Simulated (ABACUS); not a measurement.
# BaVO3 (Pm-3m) in ABACUS: equation of state, part 2 of 2

ABACUS 3.10.1. Earlier steps stand in the parts before.

### 4 Equation of state, PBE, collinear spin, ferromagnetic start, 12.38 Å³/atom (volume scaled by 0.98)

File INPUT:

```
INPUT_PARAMETERS
suffix              BaVO3
calculation         scf
basis_type          pw
pseudo_dir          ./
symmetry            1
dft_functional      pbe
ecutwfc             84
pseudo_rcut         10
nspin               2
nbands              27
ks_solver           dav
smearing_method     fd
smearing_sigma      0.00367493
scf_thr             1e-08
scf_nmax            100
mixing_type         broyden
mixing_beta         0.4
cal_force           1
cal_stress          1
kpar                4
```

File STRU:

```
ATOMIC_SPECIES
Ba 137.3270 Ba.upf
V 50.9415 V.upf
O 15.9990 O.upf

LATTICE_CONSTANT
1.8897261246

LATTICE_VECTORS
3.9557561074 0.0000000000 0.0000000000
0.0000000000 3.9557561074 0.0000000000
0.0000000000 0.0000000000 3.9557561074

ATOMIC_POSITIONS
Direct

Ba
0.0
1
0.0000000000 0.0000000000 0.0000000000 1 1 1 mag 0

V
0.0
1
0.5000000000 0.5000000000 0.5000000000 1 1 1 mag 2

O
0.0
3
0.5000000000 0.5000000000 0.0000000000 1 1 1 mag 0
0.0000000000 0.5000000000 0.5000000000 1 1 1 mag 0
0.5000000000 0.0000000000 0.5000000000 1 1 1 mag 0
```

File KPT:

```
K_POINTS
0
Gamma
7 7 7 0 0 0
```

Started as:

```sh
$ OMP_NUM_THREADS=1 mpirun -np 4 abacus > log
```

It took 20 s on 4 MPI ranks of Intel Xeon 6975P-C (Granite Rapids), shared host; peak memory 0.64 GiB.

It converged, with:

| Quantity | Value |
| --- | --- |
| Free energy | -4129.6358 eV |
| Pressure | -0.8 GPa |
| Band gap on the k mesh | none (metal or under the smearing width) |
| Net moment | 0.00 μB per cell |
| Absolute moment | 0.00 μB per cell |

Caveat: this release of the barium file is off; semilocal functionals often make such compounds metallic where correlation or magnetic order opens a gap, which also shifts bond lengths.

### 5 Equation of state, PBE, collinear spin, ferromagnetic start, 12.63 Å³/atom

INPUT is that of step 4.

STRU, as its differences from that of step 4:

```diff
@@ -9,5 +9,5 @@
 LATTICE_VECTORS
-3.9557561074 0.0000000000 0.0000000000
-0.0000000000 3.9557561074 0.0000000000
-0.0000000000 0.0000000000 3.9557561074
+3.9824850000 0.0000000000 0.0000000000
+0.0000000000 3.9824850000 0.0000000000
+0.0000000000 0.0000000000 3.9824850000
```

KPT is that of step 4.

Started as:

```sh
$ OMP_NUM_THREADS=1 mpirun -np 4 abacus > log
```

It took 29 s on 4 MPI ranks of Intel Xeon 6975P-C (Granite Rapids), shared host; peak memory 0.68 GiB.

The run converged. Its results:

| Quantity | Value |
| --- | --- |
| Free energy | -4129.6164 eV |
| Pressure | -4.1 GPa |
| Band gap on the k mesh | none (metal or under the smearing width) |
| Net moment | 0.00 μB per cell |
| Absolute moment | 0.00 μB per cell |

Caveat: this release of the barium file is off; semilocal functionals often make such compounds metallic where correlation or magnetic order opens a gap, which also shifts bond lengths.

### 6 Equation of state, PBE, collinear spin, ferromagnetic start, 12.89 Å³/atom (volume scaled by 1.02)

INPUT is that of step 5.

STRU, as its differences from that of step 5:

```diff
@@ -9,5 +9,5 @@
 LATTICE_VECTORS
-3.9824850000 0.0000000000 0.0000000000
-0.0000000000 3.9824850000 0.0000000000
-0.0000000000 0.0000000000 3.9824850000
+4.0088598415 0.0000000000 0.0000000000
+0.0000000000 4.0088598415 0.0000000000
+0.0000000000 0.0000000000 4.0088598415
```

KPT is that of step 5.

Potentials or basis: PseudoDojo NC SR 0.4.1 PBE standard, plane waves.

Started as:

```sh
$ OMP_NUM_THREADS=1 mpirun -np 4 abacus > log
```

It took 23 s on 4 MPI ranks of Intel Xeon 6975P-C (Granite Rapids), shared host; peak memory 0.64 GiB.

The run converged. Its results:

```
Free energy            : -4129.5729 eV
Pressure               : -7.0 GPa
Band gap on the k mesh : none (metal or under the smearing width)
Net moment             : 0.01 μB per cell
Absolute moment        : 0.01 μB per cell
```

Caveat: this release of the barium file is off; semilocal functionals often make such compounds metallic where correlation or magnetic order opens a gap, which also shifts bond lengths.

### 7 Equation of state, PBE, collinear spin, ferromagnetic start, 13.14 Å³/atom (volume scaled by 1.04)

The moment here breaks from that of the other volumes: this run ended in another magnetic state.

INPUT is that of step 6.

STRU, as its differences from that of step 6:

```diff
@@ -9,5 +9,5 @@
 LATTICE_VECTORS
-4.0088598415 0.0000000000 0.0000000000
-0.0000000000 4.0088598415 0.0000000000
-0.0000000000 0.0000000000 4.0088598415
+4.0348921283 0.0000000000 0.0000000000
+0.0000000000 4.0348921283 0.0000000000
+0.0000000000 0.0000000000 4.0348921283
```

KPT is that of step 6.

Started as:

```sh
$ OMP_NUM_THREADS=1 mpirun -np 4 abacus > log
```

Wall time 27 s (4 MPI ranks of Intel Xeon 6975P-C (Granite Rapids), shared host); peak memory 0.68 GiB.

The run converged. Its results:

- Free energy: -4129.5167 eV
- Pressure: -8.1 GPa
- Band gap on the k mesh: none (metal or under the smearing width)
- Net moment: 0.98 μB per cell
- Absolute moment: 1.21 μB per cell

Caveat: this release of the barium file is off; semilocal functionals often make such compounds metallic where correlation or magnetic order opens a gap, which also shifts bond lengths.

### 8 Equation of state, PBE, collinear spin, ferromagnetic start, 13.39 Å³/atom (volume scaled by 1.06)

The moment here breaks from that of the other volumes: this run ended in another magnetic state.

INPUT is that of step 7.

STRU, as its differences from that of step 7:

```diff
@@ -9,5 +9,5 @@
 LATTICE_VECTORS
-4.0348921283 0.0000000000 0.0000000000
-0.0000000000 4.0348921283 0.0000000000
-0.0000000000 0.0000000000 4.0348921283
+4.0605927711 0.0000000000 0.0000000000
+0.0000000000 4.0605927711 0.0000000000
+0.0000000000 0.0000000000 4.0605927711
```

KPT is that of step 7.

Started as:

```sh
$ OMP_NUM_THREADS=1 mpirun -np 4 abacus > log
```

Run time: 28 s. Hardware: 4 MPI ranks of Intel Xeon 6975P-C (Granite Rapids), shared host; peak memory 0.68 GiB.

It converged, with:

```yaml
Free_energy: -4129.4438 eV
Pressure: -10.4 GPa
Band_gap_on_the_k_mesh: none (metal or under the smearing width)
Net_moment: 0.99 μB per cell
Absolute_moment: 1.24 μB per cell
```

Caveat: this release of the barium file is off; semilocal functionals often make such compounds metallic where correlation or magnetic order opens a gap, which also shifts bond lengths.

### 9 Equation of state, PBE, collinear spin, ferromagnetic start

Potentials or basis: PseudoDojo NC SR 0.4.1 PBE standard, plane waves.

This step only gathers the single runs of the series.

What came out:

```yaml
Equilibrium_volume: "12.31 Å³/atom (rough: see the caveat)"
Bulk_modulus: 172 GPa (rough)
```

Energy against volume, from the lowest point:
| volume (Å³/atom) | energy (meV/atom) |
| --- | --- |
| 11.875 | 9.15 |
| 12.127 | 1.54 |
| 12.380 | 0.00 |
| 12.633 | 3.88 |
| 12.885 | 12.59 |
| 13.138 | 23.82 |
| 13.391 | 38.40 |

Caveat: the fit is doubtful: noisy points or a state that changes with volume; this release of the barium file is off. Spin-orbit coupling is left out, which matters for the levels of Ba.
